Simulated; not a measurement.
# VO2 (C2/m): further runs, part 2 of 2

The steps go on from the part before.

**5. Single point, PBE, collinear spin, ferromagnetic start**

Input file input.yaml:

```yaml
crystal:
  lattice:
    - [2.512075, -1.533597, 0.0]
    - [2.512075, 1.533597, 0.0]
    - [-1.552908, 0.0, 4.803229]
  atoms:
    - { symbol: V, position: [0.0, 0.0, 0.0], spin: 2.0 }
    - { symbol: O, position: [0.261671, 0.261671, 0.79892] }
    - { symbol: O, position: [0.738329, 0.738329, 0.20108] }
hamiltonian:
  xc: pbe
  pseudopotentials: { kind: paw }
magnetization:
  spin_polarized: true
kpoints:
  mp_grid: { grid: [10, 10, 6] }
scf:
  occupations: { method: gaussian, width: 0.018 }
output:
  forces: true
  stress: true
  eigenvalues: true
```

Potentials or basis: built-in PAW.

Command:

```
dft run input.yaml --threads 2 --pin off --max-ram 5632MiB --backend cpu --events-out ev --progress --plain --runs-dir out
```

The log of the run:

```text
Warning: RAYON_NUM_THREADS=2 ignored (pool sized by the plan → 2); use --threads N
Engine: dft, x86_64-unknown-linux-gnu
Pseudopotentials: kind: paw
Pseudopotential: V, paw, valence charge 13, recommended cutoff 420 eV (normal), V.paw
Pseudopotential: O, paw, valence charge 6, recommended cutoff 420 eV (normal), O.paw
Functional definition: PBE
  parameter kappa = 0.804
  parameter beta = 0.06672455060314922
  exchange = pbe_x(kappa = kappa, mu = beta*pi^2/3)
  correlation = pbe_c(beta = beta)
Crystal: 3 atoms, lattice volume = 37.009 Å³
Basis set: ecut = 420 eV, 715 PW (Γ), exchange–correlation on 40×40×72 points (8 copies of the dense FFT grid, shifted against one another)
Bands: 18, of which v1, the nominal top of the filled ones, is band 13 counted from 1 (12 counted from 0)
Symmetry: 4 space group operations
Space group: C2/m (ITA 12), of the structure as read, at distance tolerance 3.3e-5 Å
Magnetic group: BNS 12.58 (UNI 65), of the structure as read, at distance tolerance 3.3e-5 Å
k-points: 172 of 600
Non-local potential: V, projectors of the file, l = 0: 3, l = 1: 2, l = 2: 3, l = 3: 1
Non-local potential: O, projectors of the file, l = 0: 2, l = 1: 2, l = 2: 1
PAW form: soft (Blöchl's): semilocal exchange-correlation on the pseudo side does not see the compensation charge
PAW one-centre angular grid: V, 590 points (default); XC on 64 Gauss nodes
PAW one-centre angular grid: O, 110 points (default); XC on 64 Gauss nodes
Initial density: superposition of atomic densities (chi_scale 0.1, normalization cell, long waves kept (reshape's long-wave potential 0.08 eV rms))
[... 23 lines left out ...]
Per-site moments (μB) at R_I (Å): [(0.8239076882898344, 0.7804588555578905), (-0.04319076927373834, 0.7804588555578905), (-0.04319076927373838, 0.7804588555578905)]
Free energy (F): -4048.822221 eV
Harris-Foulkes:  -4048.822221 eV  (|F-HF|=4.70e-9)
Internal energy: -4048.821695 eV  (E = F + TS)
E sigma→0 (E₀):  -4048.821958 eV
Entropy (-TS):   -0.000526 eV (-0.175 meV/atom)
Fermi energy:    7.433130 eV
--- Per-component energies (eV) ---
  E_band       = -306.040380
  E_kinetic    = 681.286281
  E_local      = -2529.120514  (includes V_loc(G=0)·N_el)
  E_nonlocal   = 46.289780
  E_hartree    = 1055.415935
  E_xc         = -276.755117
  E_vxc        = -351.899622  (∫ρ·V_xc dr)
  E_paw        = -1425.349315  (= ΣΔE_a)
  E_vpaw       = -263.431245  (= ΣTr[D̂ρ^β])
  E_aug_tail   = 0.005074  (compensation charges beyond the density's cutoff)
  E_ewald      = -1600.593819
  E_smearing   = -0.000526  (= −TS)
  E_closure    = -0.000000  (closes the sum)
  Σ components = -4048.822221   (vs F -4048.822221, Δ=0.00e0)
--- Forces (eV/Å), atoms counted from 1 ---
  atom   1  V      0.00000000     0.00000000     0.00000000
  atom   2  O      0.15969333     0.00000000     0.48729965
  atom   3  O     -0.15969333     0.00000000    -0.48729965
  max |Σ_I F_I| component: 5.55e-17 eV/Å
--- Stress (GPa, compression-positive) ---
       -7.963152       0.000000      -1.263925
        0.000000     -10.683208       0.000000
       -1.263915       0.000000      -3.150994
  P = ⅓ Tr σ = -7.2658 GPa (-72.658 kbar)
--- Band table (eV; the first three rows and the last of 344) ---
  k-point 0 ↑: bands = ["-58.6177", "-32.4479", "-32.2740", "-32.2665", "-12.1421", "-10.2398", "1.3283", "1.6674", "1.6748", "5.2608", "5.3491", "5.4533", "6.7696", "6.9243", "8.5371", "10.9721", "11.2661", "13.2978"]
  k-point 1 ↑: bands = ["-58.6177", "-32.4479", "-32.2741", "-32.2665", "-12.1216", "-10.2714", "1.4634", "1.6710", "1.6786", "5.2064", "5.2509", "5.3432", "6.7711", "6.9262", "8.5468", "10.9757", "11.2765", "13.6091"]
  k-point 2 ↑: bands = ["-58.6177", "-32.4481", "-32.2742", "-32.2665", "-12.0787", "-10.3365", "1.6781", "1.6861", "1.7822", "4.6945", "5.2306", "5.3241", "6.7733", "6.9296", "8.5542", "10.9829", "11.2934", "14.4033"]
  k-point 171 ↓: bands = ["-57.4798", "-31.9940", "-31.1943", "-30.9479", "-11.0568", "-10.5738", "1.1005", "2.7640", "3.0056", "3.4897", "3.8745", "4.5673", "8.4696", "8.6070", "8.9621", "11.2294", "11.2662", "17.8838"]
```

It took 20 s on 2 threads of Intel Xeon at 2.50GHz (Skylake/Cascade Lake), shared host; peak memory 0.48 GiB.

Results:

- Free energy: -4048.8222 eV
- Pressure: -7.3 GPa
- Largest force: 0.513 eV/Å
- Band gap on the k mesh: none (metal or under the smearing width)
- Net moment: 1.00 μB per cell
- Absolute moment: 1.19 μB per cell
- Site moments: V +0.82; O -0.04 μB

Forces in eV/Å, atoms in the order of the input:
```
V    0.000  0.000  0.000
O    0.160  0.000  0.487
O   -0.160  0.000 -0.487
```

Caveat: the pressure holds a Pulay correction of +0.7 GPa for the finite cutoff; semilocal functionals often make such compounds metallic where correlation or magnetic order opens a gap, which also shifts bond lengths.

**6. Relaxation of cell and atoms, revPBE+D3(BJ), collinear spin, ferromagnetic start**

Edit input.yaml of step 5 so:

```diff
@@ -10,4 +10,5 @@
 hamiltonian:
-  xc: pbe
+  xc: revpbe
   pseudopotentials: { kind: paw }
+  dispersion: d3bj
 magnetization:
@@ -17,3 +18,3 @@
 scf:
-  occupations: { method: gaussian, width: 0.018 }
+  occupations: { method: fermi_dirac, width: 0.05 }
 output:
@@ -21,2 +22,5 @@
   stress: true
-  eigenvalues: true
+relax:
+  f_tol: 0.01
+  max_steps: 40
+  cell: { stress_tol: 0.05 }
```

Potentials or basis: built-in PAW.

Command:

```
dft run input.yaml --threads 2 --pin off --max-ram 5632MiB --backend cpu --events-out ev --progress --plain --runs-dir out
```

The log of the run:

```text
Warning: RAYON_NUM_THREADS=2 ignored (pool sized by the plan → 2); use --threads N
[... 4 set-up lines as earlier in the session ...]
Functional definition: revPBE
  parameter kappa = 1.245
[... 3 set-up lines as earlier in the session ...]
Crystal: 3 atoms, lattice volume = 37.009 Å³
Basis set: ecut = 420 eV, 715 PW (Γ), exchange–correlation on 40×40×72 points (8 copies of the dense FFT grid, shifted against one another)
Bands: 18, of which v1, the nominal top of the filled ones, is band 13 counted from 1 (12 counted from 0)
[... 2 set-up lines as earlier in the session ...]
Magnetic group: BNS 12.58 (UNI 65), of the structure as read, at distance tolerance 3.3e-5 Å
k-points: 172 of 600
[... 3 set-up lines as earlier in the session ...]
PAW frozen core: V, regenerated for the run's functional, and the local potential with it (the file was generated under x = pbe(κ = 0.804, μ = 0.2195149727645171), c = pbe(β = 0.06672455060314922))
PAW frozen core: O, regenerated for the run's functional, and the local potential with it (the file was generated under x = pbe(κ = 0.804, μ = 0.2195149727645171), c = pbe(β = 0.06672455060314922))
[... 3 set-up lines as earlier in the session ...]
Starting moments: Σ|m| = 2 μB on 1 of 3 sites
[... 217 lines left out ...]
Spin contamination: 0.0132 ħ² per cell (⟨S²⟩ above its minimum at these occupations)
Per-site moments (μB) at R_I (Å): [(0.789321087596786, 0.7984944763220363), (-0.01698522644097044, 0.7984944763220367), (-0.016985226440970478, 0.7984944763220363)]
Free energy (F): -4055.810114 eV
Harris-Foulkes:  -4055.810114 eV  (|F-HF|=1.36e-12)
Internal energy: -4055.796437 eV  (E = F + TS)
E sigma→0 (E₀):  -4055.803275 eV
Entropy (-TS):   -0.013677 eV (-4.559 meV/atom)
Fermi energy:    9.887479 eV
--- Per-component energies (eV) ---
  E_band       = -251.648361
  E_kinetic    = 686.328746
  E_local      = -2146.364815  (includes V_loc(G=0)·N_el)
  E_nonlocal   = 44.164308
  E_hartree    = 890.601014
  E_xc         = -278.892294
  E_vxc        = -354.122452  (∫ρ·V_xc dr)
  E_paw        = -1430.787974  (= ΣΔE_a)
  E_vpaw       = -262.861298  (= ΣTr[D̂ρ^β])
  E_aug_tail   = 0.005162  (compensation charges beyond the density's cutoff)
  E_ewald      = -1819.501173
  E_disp       = -1.281131  (pairwise vdW)
  E_core_change = -0.068280  (= ΣΔE_core)
  E_smearing   = -0.013677  (= −TS)
  E_closure    = 0.000000  (closes the sum)
  Σ components = -4055.810114   (vs F -4055.810114, Δ=0.00e0)
--- Forces (eV/Å), atoms counted from 1 ---
  atom   1  V      0.00000000     0.00000000     0.00000000
  atom   2  O     -0.00006038    -0.00000000     0.00004894
  atom   3  O      0.00006038     0.00000000    -0.00004894
  max |Σ_I F_I| component: 0.00e0 eV/Å
--- Stress (GPa, compression-positive) ---
        0.000221       0.000000      -0.002356
        0.000000       0.000009      -0.000000
       -0.002356      -0.000000      -0.013760
  P = ⅓ Tr σ = -0.0045 GPa (-0.045 kbar)
--- Relaxed structure (12 steps of the walk, 12 accepted, 3 SCFs on fresh bases) ---
  F+E_penalty+E_count = -4055.81011378 eV   max|allowed force component| = 6.038e-5 eV/Å   (the final SCF, on the basis selected at the relaxed cell)
  cell:  # Å, volume = 31.6181 Å³
    - [2.4855299224106897, -1.4351653528445338, -0.03232800830695654]
    - [2.4855299224106897, 1.4351653528445338, -0.03232800830695654]
    - [-1.598311407009406, 0.0, 4.452631596872569]
  atoms:
    - { symbol: V, position: [-2.7773360539925836e-20, -2.7773360539925836e-20, 2.708683277400693e-19] }
    - { symbol: O, position: [0.25812350567117415, 0.25812350567117415, 0.7742318378488919] }
    - { symbol: O, position: [0.7418764943288261, 0.7418764943288261, 0.2257681621511084] }
```

Wall time 3.1 min (2 threads of Intel Xeon at 2.50GHz (Skylake/Cascade Lake), shared host); peak memory 0.5 GiB.

Results:

```yaml
Free_energy: -4055.8101 eV
Relaxed_volume: 10.54 Å³/atom
Relaxed_cell: a = 2.870 Å, b = 2.870 Å, c = 4.731 Å, α = 107.65°, β = 107.65°, γ = 60.00°
Space_group_after_relaxing_to_0.05_Å: R-3m (No. 166)
Energy_gained_by_relaxing: 56.3 meV/atom
Ionic_steps: 15
Pressure_after_relaxing: 0.0 GPa
Net_moment: 1.00 μB per cell
Absolute_moment: 1.11 μB per cell
Site_moments: V +0.79; O -0.02 μB
```

The path:
| step | energy change (eV) | largest force (eV/Å) | volume (Å³) |
| --- | --- | --- | --- |
| 1 | 0.0000 | 0.3579 | 37.01 |
| 2 | -0.1096 | 0.3431 | 33.75 |
| 3 | -0.1642 | 0.3144 | 30.80 |
| 4 | -0.1680 | 0.3746 | 31.96 |
| 5 | -0.1757 | 0.0482 | 31.92 |
| 6 | -0.1772 | 0.0206 | 31.89 |
| 7 | -0.1774 | 0.0250 | 31.97 |
| 8 | -0.1776 | 0.0069 | 31.98 |
| 9 | -0.1777 | 0.0003 | 31.97 |
| 10 | -0.1682 | 0.0012 | 31.97 |
| 11 | -0.1705 | 0.0007 | 31.60 |
| 12 | -0.1703 | 0.0008 | 31.65 |
| 13 | -0.1690 | 0.0006 | 31.65 |
| 14 | -0.1691 | 0.0001 | 31.62 |
| 15 | -0.1690 | 0.0001 | 31.62 |

Final structure:
```xyz
3
Lattice="2.4855 -1.4352 -0.0323 2.4855 1.4352 -0.0323 -1.5983 0.0000 4.4526" Properties=species:S:1:pos:R:3 pbc="T T T"
V     0.0000    0.0000    0.0000
O     0.0457    0.0000    3.4307
O     3.3271    0.0000    0.9573
```

Caveat: the plane-wave basis is chosen anew once the cell has moved, so the energies of steps on either side of that aren't comparable; the pressure holds a Pulay correction of +0.7 GPa for the finite cutoff; the PAW data sets come from PBE, with cores solved anew for the run's functional, which leaves a small shift of forces and pressure.

**7. Overview**

| task | level | cell | smearing | gap on the mesh (eV) | pressure (GPa) | moment (μB) | largest force (eV/Å) |
| --- | --- | --- | --- | --- | --- | --- | --- |
| single point | PBE | as given | gaussian 0.015 eV | none | -7.3 | 1.00 | 0.51 |
| single point | PBE | as given | gaussian 0.016 eV | none | -7.3 | 1.00 | 0.51 |
| single point | PBE | as given | gaussian 0.017 eV | none | -7.3 | 1.00 | 0.51 |
| single point | PBE | as given | gaussian 0.018 eV | none | -7.3 | 1.00 | 0.51 |
| relaxation of cell and atoms | revPBE+D3(BJ) | relaxed | fermi-dirac 0.05 eV | - | 0.0 | 1.00 | - |

Alike in all rows: potentials or basis built-in PAW; spin collinear, ferromagnetic start; k mesh 10 × 10 × 6; cutoff (eV) 420.

Every run on the cell as given and a fine mesh finds a metal.

Caveats: semilocal functionals often make such compounds metallic where correlation or magnetic order opens a gap, which also shifts bond lengths (some runs); the plane-wave basis is chosen anew once the cell has moved, so the energies of steps on either side of that aren't comparable (some runs); the PAW data sets come from PBE, with cores solved anew for the run's functional, which leaves a small shift of forces and pressure (some runs).

Total energies depend on the potentials used, so only differences within one code and one set of settings carry meaning.
